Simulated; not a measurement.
# BN with Mn replacing B: do the settings matter for the field gradients?

This input was run with an electronic-structure code:

```yaml
crystal:
  lattice:
    - [7.4947200001, 0.0, 0.0]
    - [-3.74736, 6.4906179143, 0.0]
    - [0.0, 0.0, 6.6357]
  atoms:
    - { symbol: Mn, position: [0.1111111111, 0.2222222222, 0.4110188037], spin: 4.0 }
    - { symbol: B, position: [0.111816983, 0.5577797637, 0.2375752228], spin: 1.0 }
    - { symbol: B, position: [0.111816983, 0.8873705526, 0.2375752228], spin: 2.0 }
    - { symbol: B, position: [0.4459627807, 0.2215163503, 0.2375752228], spin: -2.0 }
    - { symbol: B, position: [0.4459627807, 0.5577797637, 0.2375752228], spin: -4.0 }
    - { symbol: B, position: [0.4444444444, 0.8888888889, 0.2179341281], spin: -0.5 }
    - { symbol: B, position: [0.7755535696, 0.2215163503, 0.2375752228], spin: -0.5 }
    - { symbol: B, position: [0.7777777778, 0.5555555556, 0.2392924442], spin: -2.0 }
    - { symbol: B, position: [0.7755535696, 0.8873705526, 0.2375752228], spin: -2.0 }
    - { symbol: B, position: [0.2237708017, 0.1095625316, 0.7549528632], spin: -0.5 }
    - { symbol: B, position: [0.2237708017, 0.4475416035, 0.7549528632], spin: 1.0 }
    - { symbol: B, position: [0.2225473437, 0.7779403385, 0.7533682991], spin: 1.0 }
    - { symbol: B, position: [0.5553929948, 0.1107859897, 0.7533682991], spin: -2.0 }
    - { symbol: B, position: [0.5560207792, 0.4446770563, 0.7551475713], spin: -1.0 }
    - { symbol: B, position: [0.5553929948, 0.7779403385, 0.7533682991], spin: -2.0 }
    - { symbol: B, position: [0.8857917298, 0.1095625316, 0.7549528632], spin: -0.5 }
    - { symbol: B, position: [0.8886562771, 0.4446770563, 0.7551475713], spin: 4.0 }
    - { symbol: B, position: [0.8886562771, 0.7773125542, 0.7551475713], spin: -0.5 }
    - { symbol: "N", position: [0.1111111111, 0.2222222222, 0.7446111548], spin: 0.5 }
    - { symbol: "N", position: [0.110969492, 0.5557715198, 0.7548523942], spin: 1.0 }
    - { symbol: "N", position: [0.110969492, 0.8885313056, 0.7548523942], spin: -1.0 }
    - { symbol: "N", position: [0.4448020278, 0.2223638413, 0.7548523942], spin: 1.0 }
    - { symbol: "N", position: [0.4448020278, 0.5557715198, 0.7548523942], spin: -0.5 }
    - { symbol: "N", position: [0.4444444444, 0.8888888889, 0.7487576866], spin: -4.0 }
    - { symbol: "N", position: [0.7775618135, 0.2223638413, 0.7548523942], spin: -4.0 }
    - { symbol: "N", position: [0.7777777778, 0.5555555556, 0.7538383993], spin: 4.0 }
    - { symbol: "N", position: [0.7775618135, 0.8885313056, 0.7548523942], spin: -1.0 }
    - { symbol: "N", position: [0.2301700271, 0.1031633063, 0.2600360031], spin: -1.0 }
    - { symbol: "N", position: [0.2301700271, 0.4603400541, 0.2600360031], spin: -4.0 }
    - { symbol: "N", position: [0.222458181, 0.7778957572, 0.2177716147], spin: -2.0 }
    - { symbol: "N", position: [0.5554375761, 0.1108751523, 0.2177716147], spin: -4.0 }
    - { symbol: "N", position: [0.5560584254, 0.4446958793, 0.2414122089], spin: -0.5 }
    - { symbol: "N", position: [0.5554375761, 0.7778957572, 0.2177716147], spin: 2.0 }
    - { symbol: "N", position: [0.8729932792, 0.1031633063, 0.2600360031], spin: 4.0 }
    - { symbol: "N", position: [0.888637454, 0.4446958793, 0.2414122089], spin: -4.0 }
    - { symbol: "N", position: [0.888637454, 0.777274908, 0.2414122089], spin: -0.5 }
magnetization:
  spin_polarized: true
kpoints:
  mp_grid: { grid: [3, 3, 3] }
scf:
  occupations: { method: fermi_dirac, width: 0.01 }
hamiltonian:
  xc: pbe
  pseudopotentials: { kind: paw }
  hubbard: { sites: [{ species: Mn, l: d, u_eff: 4.0 }], double_counting: fll }
output:
  forces: true
  stress: true
  populations: true
  efg:
    quadrupole_moments_barn: { Mn: 0.33, B: 0.04059, "N": 0.02044 }
    contact_densities: true
```

It converged. Of its output the block on the nuclei alone is shown, without the SCF iterations, energies, forces and stress (one atom of each set):

```
--- PAW observables at the nuclei: V_zz in 10²¹ V/m², potentials from the cell's mean, atoms counted from 1 ---
  atom   1  Mn V_zz =    -1.745737   η = 0.0003   by run symmetry: allowed   C_q = -13.9299 MHz
            electrostatic potential = -3025.996994 V   contact ρ = 87797.876927 e/Å³   contact ρ_s (e/Å³): all electrons -2.394547, valence +5.710740
  atom   2  B  V_zz =    +2.782288   η = 0.0884   by run symmetry: allowed   C_q = +2.7307 MHz
            electrostatic potential = -323.534588 V   contact ρ = 486.973152 e/Å³   contact ρ_s (e/Å³): all electrons +0.063420, valence +0.066330
  atom   6  B  V_zz =    +2.762579   η = 0.0000   by run symmetry: allowed   C_q = +2.7114 MHz
            electrostatic potential = -323.364957 V   contact ρ = 486.911607 e/Å³   contact ρ_s (e/Å³): all electrons +0.017779, valence +0.021409
  atom   8  B  V_zz =    +2.802397   η = 0.0000   by run symmetry: allowed   C_q = +2.7504 MHz
            electrostatic potential = -323.355528 V   contact ρ = 486.922189 e/Å³   contact ρ_s (e/Å³): all electrons +0.008395, valence +0.011438
  atom  10  B  V_zz =    +2.759598   η = 0.2088   by run symmetry: allowed   C_q = +2.7084 MHz
            electrostatic potential = -322.368543 V   contact ρ = 486.875220 e/Å³   contact ρ_s (e/Å³): all electrons +0.012185, valence +0.014188
  atom  12  B  V_zz =    +2.832009   η = 0.0253   by run symmetry: allowed   C_q = +2.7795 MHz
            electrostatic potential = -322.615103 V   contact ρ = 486.892328 e/Å³   contact ρ_s (e/Å³): all electrons -0.001027, valence +0.000016
  atom  14  B  V_zz =    +2.833674   η = 0.0299   by run symmetry: allowed   C_q = +2.7811 MHz
            electrostatic potential = -322.585188 V   contact ρ = 486.886250 e/Å³   contact ρ_s (e/Å³): all electrons -0.000438, valence +0.000375
  atom  19  N  V_zz =    +0.338157   η = 0.0001   by run symmetry: allowed   C_q = +0.1671 MHz
            electrostatic potential = -511.736019 V   contact ρ = 1411.364953 e/Å³   contact ρ_s (e/Å³): all electrons +0.077557, valence +0.078692
  atom  20  N  V_zz =    -0.359301   η = 0.4168   by run symmetry: allowed   C_q = -0.1776 MHz
            electrostatic potential = -512.431569 V   contact ρ = 1411.214779 e/Å³   contact ρ_s (e/Å³): all electrons +0.007876, valence +0.012894
  atom  24  N  V_zz =    -0.406692   η = 0.0001   by run symmetry: allowed   C_q = -0.2010 MHz
            electrostatic potential = -512.533499 V   contact ρ = 1411.190404 e/Å³   contact ρ_s (e/Å³): all electrons +0.003564, valence +0.008535
  atom  26  N  V_zz =    -0.374011   η = 0.0001   by run symmetry: allowed   C_q = -0.1849 MHz
            electrostatic potential = -512.518524 V   contact ρ = 1411.180441 e/Å³   contact ρ_s (e/Å³): all electrons -0.000655, valence -0.000127
  atom  28  N  V_zz =    -1.119237   η = 0.4242   by run symmetry: allowed   C_q = -0.5532 MHz
            electrostatic potential = -513.683036 V   contact ρ = 1412.573331 e/Å³   contact ρ_s (e/Å³): all electrons -0.198225, valence -0.279655
  atom  30  N  V_zz =    +0.419633   η = 0.8218   by run symmetry: allowed   C_q = +0.2074 MHz
            electrostatic potential = -513.224843 V   contact ρ = 1411.558411 e/Å³   contact ρ_s (e/Å³): all electrons +0.049995, valence +0.028517
  atom  32  N  V_zz =    -0.540785   η = 0.7830   by run symmetry: allowed   C_q = -0.2673 MHz
            electrostatic potential = -513.105775 V   contact ρ = 1411.284994 e/Å³   contact ρ_s (e/Å³): all electrons +0.032769, valence +0.039131
```

**Question.** Can these gradients be trusted, and how do they compare with a run on standard settings?

**Answer.** As results of these settings, within the limits told below. Against the standard input the change is `hamiltonian.hubbard`: not typed → {sites: [{species: Mn, l: d, u_eff: 4.0}], double_counting: fll}. A site carries the number of its first atom; V_zz in 10²¹ V/m².

| site | atom | V_zz standard | η standard | V_zz here | η here |
| --- | --- | --- | --- | --- | --- |
| Mn | 1 | -2.95 | 0.00 | -1.75 | 0.00 |
| B2 | 2 | 2.79 | 0.08 | 2.78 | 0.09 |
| B6 | 6 | 2.77 | 0.00 | 2.76 | 0.00 |
| B8 | 8 | 2.79 | 0.00 | 2.80 | 0.00 |
| B10 | 10 | 2.72 | 0.21 | 2.76 | 0.21 |
| B12 | 12 | 2.82 | 0.02 | 2.83 | 0.03 |
| N19 | 19 | 0.60 | 0.00 | 0.34 | 0.00 |
| N20 | 20 | -0.35 | 0.41 | -0.36 | 0.42 |
| N26 | 26 | -0.36 | 0.00 | -0.37 | 0.00 |
| N28 | 28 | -1.27 | 0.64 | -1.12 | 0.42 |
| N30 | 30 | 0.44 | 0.35 | 0.42 | 0.82 |
| N32 | 32 | -0.50 | 0.72 | -0.54 | 0.78 |

The largest change of V_zz is on Mn, from -2.95 to -1.75. In per cent, |V_zz| changes by -41 on Mn, 0 to +1 on B (all sites that start above 2). Where |V_zz| stays above 0.1, η moves most on N30, from 0.35 to 0.82. The table leaves out 2 of the 14 sites, with |V_zz| up to 2.84; their tensors move by 0.01 at most along any direction. The statements above cover all sites. At these positions, which the reference run relaxed to, the changed run has forces up to 1.2 eV/Å, so its atoms aren't at their own equilibrium. The absolute magnetisation of the cell goes from 4.1 to 4.7 μB. New warnings: filled band counts differ across k points, given moment on shells, seeded moment not kept.

On the reference run: The defect repeats with the cell of 36 atoms, so it feels its images: sites between two images don't show the values beside a lone defect, and zeros or small values of η there can come from the images' arrangement. B and N carry a gradient in the pure host already, so the values there aren't the defect's effect alone. The centre was started off its lattice site, so that it could distort. The defect cell has no gap above 0.1 eV on its mesh, so the values can hang on the smearing and the k-mesh. The cell keeps the host's lattice, where the PBE pressure is 9 GPa.

Cost: of two timed runs behind this (inputs of 36 atoms), the shorter needed 53 s of wall time and the longer 2 min, on 4 threads of Intel Xeon Platinum 8488C (Sapphire Rapids). Launch command: `dft run input.yaml --threads 4 --pin off --max-ram 8192MiB --backend cpu --events-out ev --progress --plain --runs-dir out`. The machines were shared, so the times are rough. The program was a development build.
